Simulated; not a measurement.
## What DFT gives for Sr₂MgMoO₆

```xyz
10
Lattice="0.0004 5.5612 0.0000 5.5617 0.0000 0.0000 2.7791 2.7799 -3.9561" Properties=species:S:1:pos:R:3 pbc="T T T"
Sr    5.5715    2.7753   -1.9891
Sr    2.7697    5.5658   -1.9669
Mo    0.0000    0.0000    0.0000
Mg    2.7810    2.7806    0.0000
O     2.7139    2.8164   -2.0189
O     5.6273    5.5247   -1.9371
O     1.5198    1.1920   -0.0356
O     6.8214    7.1491   -3.9204
O     7.0970    4.2621   -3.8946
O     1.2442    4.0790   -0.0615
```

Single point with PBE, no spin polarisation. Cutoff 420 eV, PAW datasets, 4×4×5 Γ-centred k mesh, fermi-dirac filling (width 0.1 eV).

Which atom feels the largest force, and which way?

The largest is on O9 (and as large on other atoms): 1.17 eV/Å, components (0.85, -0.29, -0.74). It makes 47° with the line to a nearest neighbour, Mo3 at 1.94 Å.

What does the stress say?

The pressure is 3.0 GPa (compression positive), so with the atoms held at these fractions the cell would first expand; the forces are large, so a full relaxation may end otherwise. The principal stresses 0.7, 3.6, 4.6 GPa differ, so its shape would change too.

What is the band gap?

The gap on the k mesh is 1.99 eV; the mesh may miss the band edges, so the true gap of this level can be smaller.

Which orbitals make up the band edges?

Within 0.7 eV of the edges, the states project mainly on O p (97 %) below the gap and on Mo d (57 %) and O p (34 %) above it.

What do density and ELF say about some of the short contacts?

Mo–O at 1.93 Å: least valence density 1.00 e/Å³ and ELF 0.28 there. Mg–O at 2.01 Å: least valence density 0.30 e/Å³ and ELF 0.07 there, a closed-shell (ionic or weak) contact. Sr–O at 2.59 Å: least valence density 0.21 e/Å³ and ELF 0.09 there, a closed-shell (ionic or weak) contact. Both are smooth PAW fields, read partly inside the augmentation spheres.

What is the formation energy?

-2.61 eV an atom against the elements' usual phases (free molecules for gases, crystals otherwise, with no correction for O₂ or N₂), so it is bound against them; other compounds may still compete. Relaxing would lower it.

Origin: a database entry at a rescaled volume. Caveats: an odd or shifted mesh can miss the band edges, so this level's true gap may be smaller.

Cost: the run behind this (10 atoms in its input) took 17 s of wall time on one thread (processor not recorded). The program was a development build.
